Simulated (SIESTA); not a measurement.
## NbB2 under changes of volume

One of the cells (8.907 Å³/atom); the others are scaled copies at fixed shape and fractional positions:

```
Nb B
1.0
     3.06529    0.00000    0.00000
    -1.53264    2.65462    0.00000
     0.00000    0.00000    3.28381
Nb B
1 2
Direct
  0.00000 0.00000 0.00000
  0.66667 0.33333 0.50000
  0.33333 0.66667 0.50000
```

* Program: SIESTA 5.4.2
* Functional: PBEsol
* Potentials or basis: PseudoDojo 0.4 standard (PBEsol files)
* Basis: DZP (energy shift 0.003 Ry; two zetas on semicore shells)
* Grid cutoff: 800 Ry
* Energy shift: 0.003 Ry
* k mesh: 10 × 10 × 8
* Occupations: fermi-dirac, width 0.05 eV
* Spin: no spin polarisation

```csv
volume (Å³/atom),energy over the lowest point (meV/atom),pressure (GPa)
8.543,44.34,24.8
8.725,21.01,16.6
8.907,6.42,9.3
9.271,0.00,-3.3
9.452,?,?
```

**Question.** What does the run at 9.452 Å³/atom give?

**Answer.** Energy over the lowest point 6.89 meV/atom; pressure -8.7 GPa.

Worked out: A Birch-Murnaghan fit of order 2 (a polynomial in V^(-2/3)) to the other rows has its minimum at 9.17 Å³/atom with B0 = V·E''(V) = 302 GPa at fixed shape and positions, which overstates the stiffness. It gives 6.74 meV/atom at 9.452 Å³/atom, against the run's 6.89, and -dE/dV = -8.6 GPa, against -8.7.

Energies are extrapolated to zero smearing.

Caveats: the basis of atomic orbitals isn't converged, which shifts pressures, moduli and gaps.

Time and hardware: 5 timed runs behind this (PBEsol single point; inputs of 3 atoms) took 2.1 to 3 min of wall time each (median 2.3 min), on one thread of AMD EPYC 9R45 (Zen 5). Launch command of the longest: `siesta NbB2.fdf > NbB2.out 2>&1`. The hosts were shared, so the times are rough.
